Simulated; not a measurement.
The system is MgNi3C.

```
Ni Mg C
1.0
     3.80890    0.00000    0.00000
     0.00000    3.80890    0.00000
     0.00000    0.00000    3.80890
Ni Mg C
3 1 1
Direct
  0.50000 0.50000 0.00000
  0.50000 0.00000 0.50000
  0.00000 0.50000 0.50000
  0.00000 0.00000 0.00000
  0.50000 0.50000 0.50000
```

Base run:

- Program: an electronic-structure code
- Functional: PBEsol
- Potentials or basis: built-in PAW
- Cutoff: 420 eV (not typed: the program's choice for these potentials)
- k mesh: 6 × 6 × 6
- Occupations: fermi-dirac, width 0.05 eV
- Spin: collinear spin, ferromagnetic start
- Starting moments: [0.7333333333, 0.7333333333, 0.7333333333, 0.0, 0.0] μB
- Fixed moment: 2.2 μB

Its results: pressure -2.7 GPa; site moments Ni +0.59; Mg +0.01; C +0.19 μB.

**Question.** The run is repeated on the same cell with these changes: fixed moment from 2.2 μB to 3.8 μB; moments at the start from [0.73, 0.73, 0.73, 0.0, 0.0] to [1.27, 1.27, 1.27, 0.0, 0.0]. What comes out?

**Answer.** Pressure 3.6 GPa; site moments Ni +0.95; Mg +0.09; C +0.25 μB.

Caveats: the total moment is fixed, so each spin has its own Fermi level; the PAW data sets come from PBE, with cores solved anew for the run's functional, which leaves a small shift of forces and pressure; the thresholds are loose for stress.

Run times: two timed runs behind this (PBEsol single point; inputs of 5 atoms) took 1.3 s of wall time each, on 2 threads of AMD EPYC 9R45 (Zen 5). Launch command: `dft run input.yaml --threads 2 --pin off --max-ram 5632MiB --backend cpu --events-out ev --progress --plain --runs-dir out`. The hosts were shared with other jobs. The program was a development build.
